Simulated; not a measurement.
**KMnF3: the effect of starting spin order**

The system is KMnF3.

```
CELL_PARAMETERS angstrom
4.18930 0.00000 0.00000
0.00000 4.18930 0.00000
0.00000 0.00000 4.18930
ATOMIC_POSITIONS crystal
Mn 0.00000 0.00000 0.00000
K 0.50000 0.50000 0.50000
F 0.00000 0.00000 0.50000
F 0.00000 0.50000 0.00000
F 0.50000 0.00000 0.00000
```

Alike in all runs:

* Program: an electronic-structure code
* Task: single point
* Functional: PBE
* Potentials or basis: built-in PAW
* Cutoff: 420 eV (not typed: the program's choice for these potentials)
* k mesh: 6 × 6 × 6
* Occupations: fermi-dirac, width 0.05 eV

```csv
starting spin order,spin,starting moments,energy over the lowest run (meV/atom),gap on the mesh (eV),pressure (GPa),final net moment (μB),final largest site moment (μB)
spin off,no spin polarisation,-,?,?,?,?,?
fm,"collinear spin, ferromagnetic start","[4.0, 0.0, 0.0, 0.0, 0.0] μB",0.0,1.24,3.1,5.00,4.16
random,"collinear spin, random start","[4.43, 0.0, 0.0, 0.0, 0.0] μB",0.0,1.24,3.1,5.00,4.16
```

Problem. What does the run with starting spin order spin off give?

Solution. Energy over the lowest run 567.8 meV/atom; gap on the mesh none; pressure -7.5 GPa; final net moment 0.00 μB; final largest site moment 0.00 μB.

Caveats: a cell with one magnetic atom can't hold antiferromagnetic order, which such compounds often take (some runs); an odd number of electrons without spin polarisation forces a metal (some runs); a magnetic or distorted state may lie lower (some runs); semilocal functionals often make such compounds metallic where correlation or magnetic order opens a gap, which also shifts bond lengths (some runs).

A k mesh can miss the band edges.

A gap of «none» marks a metal or a gap under the smearing width.

Timing: 3 timed runs behind this (PBE single point; inputs of 5 atoms) took 1.3 to 3.7 s of wall time each, on 2 threads of AMD EPYC 7R43 (Zen 3). Launch command: `dft run input.yaml --threads 2 --pin off --max-ram 5632MiB --backend cpu --events-out ev --progress --plain --runs-dir out`. The hosts were shared, so the times are rough. The program was a development build.
